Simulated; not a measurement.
Crystal: SnPt.

```
Pt Sn
1.0
     4.10140    0.00000    0.00000
    -2.05070    3.55192    0.00000
     0.00000    0.00000    5.44050
Pt Sn
2 2
Direct
  0.00000 0.00000 0.50000
  0.00000 0.00000 0.00000
  0.66667 0.33333 0.75000
  0.33333 0.66667 0.25000
```

| Property | Result |
| --- | --- |
| Program | unnamed code |
| Task | relaxation of cell and atoms |
| Functional | BLYP |
| Dispersion | D4 |
| Potentials or basis | built-in PAW |
| Cutoff | 420 eV (not typed: the program's choice for these potentials) |
| k mesh | 8 × 8 × 5 |
| Occupations | fermi-dirac, width 0.05 eV |
| Spin | no spin polarisation |

At the start: volume 19.81 Å³/atom.

Problem. Where does the relaxation end?

Solution. It ends after 4 steps and the volume is 20.78 Å³/atom (+4.9 %); space group P6_3/mmc (No. 194, to 0.05 Å).

The path:
```tsv
step	energy change (eV)	largest force (eV/Å)	volume (Å³)
1	0.0000	0.0000	79.26
2	-0.0751	0.0000	83.78
3	-0.0777	0.0000	83.12
4	-0.0796	0.0000	83.12
```

Final structure:
```yaml
crystal:
  lattice:
    - [4.16532, 0.00000, 0.00000]
    - [-2.08266, 3.60727, 0.00000]
    - [0.00000, 0.00000, 5.53178]
  atoms:
    - { symbol: Pt, position: [0.00000, 0.00000, 0.50000] }
    - { symbol: Pt, position: [0.00000, 0.00000, 0.00000] }
    - { symbol: Sn, position: [0.66667, 0.33333, 0.75000] }
    - { symbol: Sn, position: [0.33333, 0.66667, 0.25000] }
```

Caveat: the plane-wave basis is chosen anew once the cell has moved, so the energies of steps on either side of that aren't comparable; pairwise dispersion overbinds metals, which lowers pressure and volume; the PAW data sets come from PBE, with cores solved anew for the run's functional, which leaves a small shift of forces and pressure.

A run of the BLYP+D4 cell relaxation behind this (4 atoms in its input) took 18 s of wall time on one thread of Intel Xeon at 2.3 GHz, with a peak memory of 0.43 GiB. Launch command: `dft run input.yaml --threads 1 --pin off --max-ram 3584MiB --backend cpu --events-out ev --progress --plain --runs-dir out`. The host was shared, so the time is rough. The program was a development build.
